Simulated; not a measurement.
# AgO: LAPW beside PAW

Does the method matter for AgO? The same cell, functional and mesh are run with full-potential LAPW, PAW with frozen cores and all-electron PAW on datasets made for the crystal.

Program: an electronic-structure code. Level of theory: DFT PBE, scalar-relativistic. These are calculated values, not measurements.

## 1. The system as given

The structure is monoclinic, space group C2/c (No. 15). Conventional cell: a = 5.852 Å, b = 3.478 Å, c = 5.495 Å, α = 90.00°, β = 107.50°, γ = 90.00°. Around Ag (site symmetry -1) lie 2 O at 2.04 Å. Around O (site symmetry 2) lie 2 Ag at 2.04 Å.

Structure file:

```
CELL_PARAMETERS angstrom
2.92600 -1.73900 0.00000
2.92600 1.73900 0.00000
-1.65238 0.00000 5.24067
ATOMIC_POSITIONS crystal
Ag 0.00000 0.50000 0.00000
Ag 0.50000 0.00000 0.50000
O 0.91600 0.08400 0.25000
O 0.08400 0.91600 0.75000
```

Structure: COD 1509488, as refined from experiment and not relaxed.

Atoms are numbered in the order of the input: Ag1, Ag2, O3, O4.

## 2. Full-potential LAPW

File input.yaml:

```yaml
crystal:
  lattice:
    - [2.926, -1.739, 0.0]
    - [2.926, 1.739, 0.0]
    - [-1.65238, 0.0, 5.24067]
  atoms:
    - { symbol: Ag, position: [0.0, 0.5, 0.0] }
    - { symbol: Ag, position: [0.5, 0.0, 0.5] }
    - { symbol: O, position: [0.916, 0.084, 0.25] }
    - { symbol: O, position: [0.084, 0.916, 0.75] }
kpoints:
  mp_grid: { grid: [10, 10, 6] }
  band_path:
    path:
      - [0.0, 0.0, 0.0]
      - [-0.3470848968, 0.3470848968, 0.0]
      - [-0.6529151032, -0.3470848968, 0.0]
      - [-0.5, -0.5, 0.0]
      - [0.0, 0.0, 0.0]
      - [-0.5, -0.5, 0.5]
      - [-0.6840058497, -0.3159941503, 0.5]
      - [-0.3159941503, 0.3159941503, 0.5]
      - [0.0, 0.0, 0.5]
    npoints: 8
scf:
  occupations: { method: fermi_dirac, width: 0.03 }
hamiltonian:
  xc: pbe
  pseudopotentials: { kind: all_electron, lapw: { basis_error: 0.001 } }
output:
  forces: true
  stress: true
  eigenvalues: true
  populations: true
  dos: { projected: true, de: 0.2, e_range: [-14, 8] }
```

Output:

```text
Ag: projections on atomic orbitals take those of the free atom 1s2 2s2 2p6 3s2 3p6 3d10 4s2 4p6 4d10 5s1, of charge +0.00 (hamiltonian.pseudopotentials.projection_atoms)
O: projections on atomic orbitals take those of the free atom 1s2 2s2 2p4, of charge +0.00 (hamiltonian.pseudopotentials.projection_atoms)
LAPW: plane waves up to 10.380 Å⁻¹, error target 1.0e-3 eV per atom; small_component_spin mean_spin; O in spheres of 0.906 Å, 8 of its electrons in bands, Dirac shells []; Ag in spheres of 1.136 Å, 35 of its electrons in bands, Dirac shells []
Engine: dft
Pseudopotentials: kind: all_electron
Pseudopotential: Ag, LAPW, valence charge 35, Koelling and Harmon's equation, gaussian nucleus
Pseudopotential: O, LAPW, valence charge 8, Koelling and Harmon's equation, gaussian nucleus
Functional definition: PBE
  parameter kappa = 0.804
  parameter beta = 0.06672455060314922
  exchange = pbe_x(kappa = kappa, mu = beta*pi^2/3)
  correlation = pbe_c(beta = beta)
Crystal: 4 atoms, lattice volume = 53.332 Å³
Basis set: ecut = 410.49004338317036 eV, 1015 PW (Γ), exchange–correlation at level 2
Bands: 52, of which v1, the nominal top of the filled ones, is band 43 counted from 1 (42 counted from 0)
Symmetry: 4 space group operations
Space group: C2/c (ITA 15), of the structure as read, at distance tolerance 3.8e-5 Å
k-points: 172 of 600
Non-local potential: Ag, projectors of the file, none
Non-local potential: O, projectors of the file, none
Initial density: superposition of atomic densities (chi_scale 0.1, normalization cell, long waves kept (reshape's long-wave potential 0.00 eV rms))
Initial wavefunctions: plane waves of lowest kinetic energy (no species holds an atomic orbital)
Functional: x = pbe(κ = 0.804, μ = 0.2195149727645171), c = pbe(β = 0.06672455060314922)
iter 1 solved again at ethr=1.25e-2 eV; its pass at ethr=1.00e-1 eV (dr2=1.08e1 eV) is discarded
SCF iter   1: F=—  HF=-293408.670039 eV  |F-HF|=—  |Δ(HF+E_count)|=         —  Δρ=1.23e-1  dr2=1.08e1  ethr=1.25e-2  ⟨swp⟩=2.0  Hψ=51563  notcnv=0
preconditioner: auto → LDOS  [metal: Δε(μ)=0.003 eV  Ē_g=14.215 eV  σ=0.030 eV  W_gap=0.03  n_scr=28 (ndim 8)  ℏωp=29.6 eV  f_vac=0.078  D(μ)=2.31/eV (n_scr^D=22)  β→1.0]
iter 2 solved again at ethr=8.96e-4 eV; its pass at ethr=1.25e-2 eV (dr2=7.70e-1 eV) is discarded
SCF iter   2: F=—  HF=-293404.615034 eV  |F-HF|=—  |Δ(HF+E_count)|=    4.06e0  Δρ=3.63e-2  dr2=7.70e-1  ethr=8.96e-4  ⟨swp⟩=2.0  Hψ=44027  notcnv=0
SCF iter   3: F=—  HF=-293404.424334 eV  |F-HF|=—  |Δ(HF+E_count)|=         —  Δρ=1.30e-2  dr2=9.57e-2  ethr=8.96e-4  ⟨swp⟩=2.5  Hψ=27468  notcnv=0
the basis was enlarged: its passes take 771.8 KiB over the memory plan, 1 of 1 planned eigensolver slots
SCF iter   4: F=—  HF=-293404.361920 eV  |F-HF|=—  |Δ(HF+E_count)|=   6.24e-2  Δρ=1.73e-3  dr2=1.15e-3  ethr=1.11e-4  ⟨swp⟩=3.0  Hψ=28416  notcnv=0
SCF iter   5: F=—  HF=-293404.361707 eV  |F-HF|=—  |Δ(HF+E_count)|=   2.13e-4  Δρ=2.18e-4  dr2=1.37e-5  ethr=1.34e-6  ⟨swp⟩=3.0  Hψ=26774  notcnv=0
SCF iter   6: F=—  HF=-293404.361658 eV  |F-HF|=—  |Δ(HF+E_count)|=   4.97e-5  Δρ=7.28e-5  dr2=2.43e-6  ethr=1.59e-8  ⟨swp⟩=3.0  Hψ=28830  notcnv=0
SCF iter   7: F=—  HF=-293404.361651 eV  |F-HF|=—  |Δ(HF+E_count)|=   6.93e-6  Δρ=1.98e-5  dr2=1.53e-7  ethr=2.83e-9  ⟨swp⟩=2.0  Hψ=25864  notcnv=0
iter 8 did not close the SCF: its close was put off for a basis of augmented plane waves that was refined there (scf_convergence_deferred on its scf_iter line)
SCF iter   8: F=-293404.361651 eV  HF=-293404.361651 eV  |F-HF|=4.07e-10  |Δ(HF+E_count)|=   1.38e-7  Δρ=4.20e-6  dr2=6.86e-9  ethr=1.78e-10  ⟨swp⟩=3.0  Hψ=26355  notcnv=0
SCF iter   9: F=—  HF=-293404.361726 eV  |F-HF|=—  |Δ(HF+E_count)|=         —  Δρ=4.90e-6  dr2=9.10e-9  ethr=1.86e-11 (applied; sched 7.98e-12)  ⟨swp⟩=4.0  Hψ=26524  notcnv=0
the basis was enlarged: its passes take 827.8 KiB over the memory plan, 1 of 1 planned eigensolver slots
SCF iter  10: F=-293404.361726 eV  HF=-293404.361726 eV  |F-HF|=4.42e-9  |Δ(HF+E_count)|=   7.91e-7  Δρ=2.45e-6  dr2=1.25e-9  ethr=1.99e-11 (applied; sched 7.98e-12)  ⟨swp⟩=3.0  Hψ=28181  notcnv=0
SCF 1 converged in 10 iterations: F = -293404.361726 eV  dr2 = 1.25e-9
NSCF: frozen V_eff on 65 k-points
SCF converged after 10 iterations
Free energy (F): -293404.361726 eV
Harris-Foulkes:  -293404.361726 eV  (|F-HF|=4.42e-9)
Internal energy: -293404.356165 eV  (E = F + TS)
E sigma→0 (E₀):  -293404.358945 eV
Entropy (-TS):   -0.005561 eV (-1.390 meV/atom)
Fermi energy:    12.977370 eV
--- Per-component energies (eV) ---
  E_band       = -15842.948471
  E_kinetic    = 306584.880125
  E_xc         = -8594.293299
  E_electrostatic = -591394.942991  (all electrons and nuclei)
  E_smearing   = -0.005561  (= −TS)
  E_closure    = 0.000000  (closes the sum)
  E_atoms      = -293388.976101  (free atoms, spherical and without spin; not in F)
  Σ components = -293404.361726   (vs F -293404.361726, Δ=0.00e0)
  Basis errors (estimates in eV, not in F): energy 5.0e-4 per atom: plane waves 4.6e-4 (2.6e-4 summed), levels above the bands 1.1e-214, relativity 4.6e-8, radial functions 3.3e-5, core shells 3.0e-7; eigenvalues (radial functions only) 7.9e-5; not estimated: angular momenta, meshes, grids; target (lapw.basis_error) 1.0e-3; muffin-tin radii O 0.906 Å, Ag 1.136 Å
--- Forces (eV/Å), atoms counted from 1 ---
  atom   1  Ag     0.00000000     0.00000000     0.00000000
  atom   2  Ag    -0.00000000     0.00000000     0.00000000
  atom   3  O      0.00000000     0.70845721    -0.00000000
  atom   4  O     -0.00000000    -0.70845721     0.00000000
  max |Σ_I F_I| component: 4.73e-30 eV/Å
--- Stress (GPa, compression-positive) ---
       -1.617555      -0.000000       6.760329
       -0.000000       7.368561       0.000000
        6.760329       0.000000       8.294307
  P = ⅓ Tr σ = 4.6818 GPa (46.818 kbar)
--- Band table (eV; the first three rows and the last of 172) ---
  k-point 0: bands = ["-540.4958", "-540.4958", "-540.4438", "-540.4438", "-540.4200", "-540.4200", "-493.2547", "-493.2547", "-341.6825", "-341.6825", "-341.6239", "-341.6239", "-341.6184", "-341.6184", "-341.5933", "-341.5933", "-341.5909", "-341.5909", "-78.3619", "-78.3595", "-42.0227", "-42.0062", "-41.8285", "-41.8116", "-41.6627", "-41.6611", "-5.5469", "-4.5351", "5.9874", "6.7619", "7.3598", "9.0507", "9.0752", "9.1168", "9.2203", "9.5999", "9.8946", "10.0810", "10.0879", "10.4470", "11.1643", "11.5952", "12.6711", "13.9536", "14.6638", "18.0527", "21.1723", "25.5660", "26.1316", "26.8788", "29.4655", "30.0927"]
  k-point 1: bands = ["-540.4958", "-540.4958", "-540.4438", "-540.4438", "-540.4200", "-540.4200", "-493.2547", "-493.2547", "-341.6825", "-341.6825", "-341.6239", "-341.6239", "-341.6184", "-341.6184", "-341.5933", "-341.5933", "-341.5909", "-341.5909", "-78.3618", "-78.3597", "-42.0215", "-42.0072", "-41.8275", "-41.8128", "-41.6626", "-41.6612", "-5.4868", "-4.6124", "6.1789", "6.8431", "7.3873", "8.9262", "8.9284", "9.0632", "9.2610", "9.2758", "9.7768", "9.9746", "10.4360", "10.6914", "10.9809", "11.4392", "12.8866", "13.8323", "14.9106", "17.8546", "21.6623", "25.6909", "26.2425", "27.0210", "29.2799", "29.7567"]
  k-point 2: bands = ["-540.4958", "-540.4958", "-540.4438", "-540.4438", "-540.4200", "-540.4200", "-493.2547", "-493.2547", "-341.6825", "-341.6825", "-341.6239", "-341.6239", "-341.6184", "-341.6184", "-341.5933", "-341.5933", "-341.5909", "-341.5909", "-78.3613", "-78.3601", "-42.0183", "-42.0100", "-41.8245", "-41.8161", "-41.6624", "-41.6616", "-5.3180", "-4.8152", "6.6972", "7.0860", "7.4040", "8.4115", "8.6443", "8.6768", "9.2863", "9.3643", "9.6412", "9.8340", "10.3994", "10.9203", "11.2395", "11.2820", "13.0541", "13.5347", "15.6140", "17.2989", "22.9888", "25.9398", "26.4378", "26.9443", "28.1385", "28.9907"]
  k-point 171: bands = ["-540.4958", "-540.4958", "-540.4438", "-540.4438", "-540.4200", "-540.4200", "-493.2547", "-493.2547", "-341.6825", "-341.6825", "-341.6239", "-341.6239", "-341.6184", "-341.6184", "-341.5933", "-341.5933", "-341.5909", "-341.5909", "-78.3599", "-78.3599", "-42.0188", "-42.0188", "-41.8285", "-41.8285", "-41.6681", "-41.6681", "-4.8455", "-4.8455", "7.2866", "7.2866", "7.8867", "7.8867", "7.8986", "7.8986", "9.5190", "9.5190", "9.8313", "9.8313", "10.7659", "10.7659", "11.5570", "11.5570", "12.4759", "12.4759", "18.8019", "18.8019", "20.8868", "20.8868", "24.2145", "24.2145", "28.5392", "28.5392"]
--- Löwdin populations: 4 sites ---
  site symbol       q [e]
     0     Ag     46.0886
     1     Ag     46.0886
     2      O      8.8194
     3      O      8.8194
  spilling = 0.001672 (of n_electrons = 110.000000)
```

It took 4.7 min on 1 thread, shared host.

In short: pressure 4.68 GPa; no gap; largest force 0.708 eV/Å.

Levels at the path's labelled points, in eV from the Fermi level:

| point | band 40 | band 41 | band 42 | band 43 | band 44 | band 45 | band 46 |
| --- | --- | --- | --- | --- | --- | --- | --- |
| Γ | -2.53 | -1.81 | -1.38 | -0.31 | 0.98 | 1.69 | 5.08 |
| C | -2.11 | -1.80 | -1.50 | -1.33 | 0.70 | 6.17 | 7.17 |
| C2 | -2.11 | -1.80 | -1.50 | -1.33 | 0.70 | 6.17 | 7.17 |
| Y2 | -2.66 | -2.62 | -1.76 | -0.12 | 0.63 | 4.29 | 6.53 |
| Γ | -2.53 | -1.81 | -1.38 | -0.31 | 0.98 | 1.69 | 5.08 |
| M2 | -2.21 | -1.42 | -1.42 | -0.50 | -0.50 | 5.82 | 5.82 |
| D | -2.10 | -1.57 | -1.57 | -0.44 | -0.44 | 6.54 | 6.54 |
| D2 | -2.10 | -1.57 | -1.57 | -0.44 | -0.44 | 6.54 | 6.54 |
| A | -2.39 | -1.55 | -1.55 | 0.24 | 0.24 | 3.52 | 3.52 |

States per cell in windows of 1 eV (zero at the Fermi level; grid of 0.20 eV, so sharp peaks spill over the borders):

| from | to | total | Ag 4d | O 2p |
| --- | --- | --- | --- | --- |
| -8 | -7 | 0.00 | 0.00 | 0.00 |
| -7 | -6 | 1.81 | 0.81 | 0.87 |
| -6 | -5 | 4.79 | 2.41 | 2.15 |
| -5 | -4 | 4.39 | 2.58 | 1.67 |
| -4 | -3 | 6.84 | 6.19 | 0.57 |
| -3 | -2 | 5.58 | 4.03 | 1.30 |
| -2 | -1 | 4.61 | 2.05 | 2.27 |
| -1 | 0 | 1.87 | 0.75 | 0.93 |
| 0 | 1 | 2.11 | 0.80 | 1.21 |
| 1 | 2 | 0.02 | 0.00 | 0.01 |
| 2 | 3 | 0.17 | 0.02 | 0.04 |
| 3 | 4 | 0.35 | 0.03 | 0.08 |
| 4 | 5 | 0.75 | 0.04 | 0.15 |

## 3. PAW with frozen cores

Edit input.yaml of step 2 so:

```diff
@@ -28,3 +28,3 @@
   xc: pbe
-  pseudopotentials: { kind: all_electron, lapw: { basis_error: 0.001 } }
+  pseudopotentials: { kind: paw }
 output:
@@ -33,3 +33,5 @@
   eigenvalues: true
+  efg: { contact_densities: true }
   populations: true
+  bader: true
   dos: { projected: true, de: 0.2, e_range: [-14, 8] }
```

Output:

```text
Ag: output.efg is read without spin–orbit coupling, which moves field gradients at and beside such atoms by some per cent and up to a factor of two; PAW files take it under magnetization.noncollinear and magnetization.spin_orbit
Engine: dft
Pseudopotentials: kind: paw
Pseudopotential: Ag, paw, valence charge 19, recommended cutoff 420 eV (normal)
Pseudopotential: O, paw, valence charge 6, recommended cutoff 420 eV (normal)
Functional definition: PBE
  parameter kappa = 0.804
  parameter beta = 0.06672455060314922
  exchange = pbe_x(kappa = kappa, mu = beta*pi^2/3)
  correlation = pbe_c(beta = beta)
Crystal: 4 atoms, lattice volume = 53.332 Å³
Basis set: ecut = 420 eV, 1041 PW (Γ), exchange–correlation on 48×48×80 points (8 copies of the dense FFT grid, shifted against one another)
Bands: 30, of which v1, the nominal top of the filled ones, is band 25 counted from 1 (24 counted from 0)
Symmetry: 4 space group operations
Space group: C2/c (ITA 15), of the structure as read, at distance tolerance 3.8e-5 Å
k-points: 172 of 600
Non-local potential: Ag, projectors of the file, l = 0: 3, l = 1: 2, l = 2: 2, l = 3: 1
Non-local potential: O, projectors of the file, l = 0: 2, l = 1: 2, l = 2: 1
PAW form: soft (Blöchl's): semilocal exchange-correlation on the pseudo side does not see the compensation charge
PAW one-centre angular grid: Ag, 590 points (default); XC on 64 Gauss nodes
PAW one-centre angular grid: O, 110 points (default); XC on 64 Gauss nodes
Initial density: superposition of atomic densities (neutral atoms: chi_scale 0, normalization atom), corrected by the library's trained network
Initial wavefunctions: pseudopotential atomic-orbital guess
Functional: x = pbe(κ = 0.804, μ = 0.2195149727645171), c = pbe(β = 0.06672455060314922)
SCF iter   1: F=—  HF=-16310.974215 eV  |F-HF|=—  |Δ(HF+E_count)|=         —  Δρ=6.28e-3  dr2=6.90e-3  ethr=1.77e-3  ⟨swp⟩=5.4  Hψ=18179  notcnv=0
preconditioner: auto → Kerker (q_TF=auto, 2.699 Å⁻¹)  [metal: Δε(μ)=0.013 eV  Ē_g=10.869 eV  σ=0.030 eV  W_gap=0.10  n_scr=20 (ndim 8)  ℏωp=29.6 eV  f_vac=0.000  D(μ)=1.84/eV (n_scr^D=16)]
SCF iter   2: F=—  HF=-16310.974888 eV  |F-HF|=—  |Δ(HF+E_count)|=   6.73e-4  Δρ=3.06e-3  dr2=1.91e-3  ethr=1.38e-5  ⟨swp⟩=2.1  Hψ=8931  notcnv=0  defer=2
SCF iter   3: F=—  HF=-16310.974442 eV  |F-HF|=—  |Δ(HF+E_count)|=   4.46e-4  Δρ=4.03e-4  dr2=7.87e-5  ethr=3.82e-6  ⟨swp⟩=2.9  Hψ=8041  notcnv=0  defer=2
SCF iter   4: F=—  HF=-16310.974456 eV  |F-HF|=—  |Δ(HF+E_count)|=   1.39e-5  Δρ=1.70e-4  dr2=1.79e-5  ethr=1.57e-7  ⟨swp⟩=1.0  Hψ=5163  notcnv=0  defer=2
SCF iter   5: F=—  HF=-16310.974460 eV  |F-HF|=—  |Δ(HF+E_count)|=   4.04e-6  Δρ=3.94e-5  dr2=7.22e-7  ethr=3.57e-8  ⟨swp⟩=2.7  Hψ=8102  notcnv=0  defer=2
SCF iter   6: F=-16310.974461 eV  HF=-16310.974461 eV  |F-HF|=3.02e-8  |Δ(HF+E_count)|=   5.17e-7  Δρ=1.10e-5  dr2=6.14e-8  ethr=2.00e-10  ⟨swp⟩=5.1  Hψ=20107  notcnv=0
SCF 1 converged in 6 iterations: F = -16310.974461 eV  dr2 = 6.14e-8
NSCF: frozen V_eff on 65 k-points
SCF converged after 6 iterations
Free energy (F): -16310.974461 eV
Harris-Foulkes:  -16310.974461 eV  (|F-HF|=3.02e-8)
Internal energy: -16310.968888 eV  (E = F + TS)
E sigma→0 (E₀):  -16310.971675 eV
Entropy (-TS):   -0.005572 eV (-1.393 meV/atom)
Fermi energy:    12.030056 eV
--- Per-component energies (eV) ---
  E_band       = -599.130327
  E_kinetic    = 1396.274450
  E_local      = -5561.895711  (includes V_loc(G=0)·N_el)
  E_nonlocal   = 258.900960
  E_hartree    = 2425.733451
  E_xc         = -513.905558
  E_vxc        = -653.567674  (∫ρ·V_xc dr)
  E_paw        = -8117.705102  (= ΣΔE_a)
  E_vpaw       = -890.322200  (= ΣTr[D̂ρ^β])
  E_aug_tail   = 0.005370  (compensation charges beyond the density's cutoff)
  E_ewald      = -6198.376750
  E_smearing   = -0.005572  (= −TS)
  E_closure    = 0.000000  (closes the sum)
  Σ components = -16310.974461   (vs F -16310.974461, Δ=0.00e0)
--- Forces (eV/Å), atoms counted from 1 ---
  atom   1  Ag    -0.00000000     0.00000000     0.00000000
  atom   2  Ag     0.00000000     0.00000000     0.00000000
  atom   3  O      0.00000000     0.70301552    -0.00000000
  atom   4  O     -0.00000000    -0.70301552     0.00000000
  max |Σ_I F_I| component: 1.26e-29 eV/Å
--- Stress (GPa, compression-positive) ---
       -1.658308      -0.000000       6.743887
       -0.000000       7.348955       0.000000
        6.743890       0.000000       8.254313
  P = ⅓ Tr σ = 4.6483 GPa (46.483 kbar)
--- PAW observables at the nuclei: V_zz in 10²¹ V/m², potentials from the cell's mean, atoms counted from 1 ---
  atom   1  Ag V_zz =    -6.766456   η = 0.4570   by run symmetry: allowed
            electrostatic potential = -7478.017878 V   contact ρ = 948394.193565 e/Å³
  atom   2  Ag V_zz =    -6.766456   η = 0.4570   by run symmetry: allowed
            electrostatic potential = -7478.017878 V   contact ρ = 948394.193565 e/Å³
  atom   3  O  V_zz =    +4.449137   η = 0.5263   by run symmetry: allowed
            electrostatic potential = -626.695492 V   contact ρ = 2161.612147 e/Å³
  atom   4  O  V_zz =    +4.449137   η = 0.5263   by run symmetry: allowed
            electrostatic potential = -626.695492 V   contact ρ = 2161.612147 e/Å³
--- Band table (eV; the first three rows and the last of 172) ---
  k-point 0: bands = ["-79.2964", "-79.2940", "-42.9747", "-42.9581", "-42.7661", "-42.7492", "-42.5888", "-42.5872", "-6.4956", "-5.4805", "5.0407", "5.8140", "6.4123", "8.1129", "8.1297", "8.1782", "8.2843", "8.6625", "8.9537", "9.1433", "9.1438", "9.5025", "10.2201", "10.6494", "11.7266", "13.0063", "13.7160", "17.1104", "20.2283", "24.6260"]
  k-point 1: bands = ["-79.2962", "-79.2941", "-42.9735", "-42.9591", "-42.7650", "-42.7504", "-42.5888", "-42.5874", "-6.4353", "-5.5581", "5.2325", "5.8953", "6.4397", "7.9807", "7.9894", "8.1213", "8.3251", "8.3393", "8.8369", "9.0386", "9.4927", "9.7473", "10.0369", "10.4937", "11.9413", "12.8853", "13.9633", "16.9111", "20.7193", "24.7510"]
  k-point 2: bands = ["-79.2958", "-79.2946", "-42.9703", "-42.9620", "-42.7621", "-42.7537", "-42.5885", "-42.5877", "-6.2659", "-5.7616", "5.7506", "6.1387", "6.4560", "7.4661", "7.7022", "7.7361", "8.3500", "8.4284", "8.7029", "8.8982", "9.4557", "9.9758", "10.2951", "10.3384", "12.1075", "12.5878", "14.6677", "16.3538", "22.0466", "25.0002"]
  k-point 171: bands = ["-79.2943", "-79.2943", "-42.9708", "-42.9708", "-42.7661", "-42.7661", "-42.5943", "-42.5943", "-5.7929", "-5.7929", "6.3420", "6.3420", "6.9390", "6.9390", "6.9566", "6.9566", "8.5810", "8.5810", "8.8871", "8.8871", "9.8264", "9.8264", "10.6149", "10.6149", "11.5268", "11.5268", "17.8600", "17.8600", "19.9446", "19.9446"]
--- Löwdin populations: 4 sites ---
  site symbol       q [e]
     0     Ag     18.0856
     1     Ag     18.0856
     2      O      6.8174
     3      O      6.8174
  spilling = 0.003879 (of n_electrons = 50.000000)
--- Bader charges: 4 sites ---
  site symbol  charge [e]  shift [e]
     0     Ag      0.8613     0.0004
     1     Ag      0.8613     0.0004
     2      O     -0.8613     0.0004
     3      O     -0.8613     0.0004
  estimated error of the sums over rays = 2.0e-4 e
```

Run time: 50 s. Hardware: 1 thread, shared host.

This run gives: pressure 4.65 GPa; no gap; largest force 0.703 eV/Å; Vzz Ag1 -6.77 (η = 0.46), O3 4.45 (η = 0.53) (10²¹ V/m²).

| atom | Bader charge (e) | basin volume (Å³) |
| --- | --- | --- |
| Ag1 | +0.86 | 15.78 |
| O3 | -0.86 | 10.89 |

(Continued in part 2 of 2.)
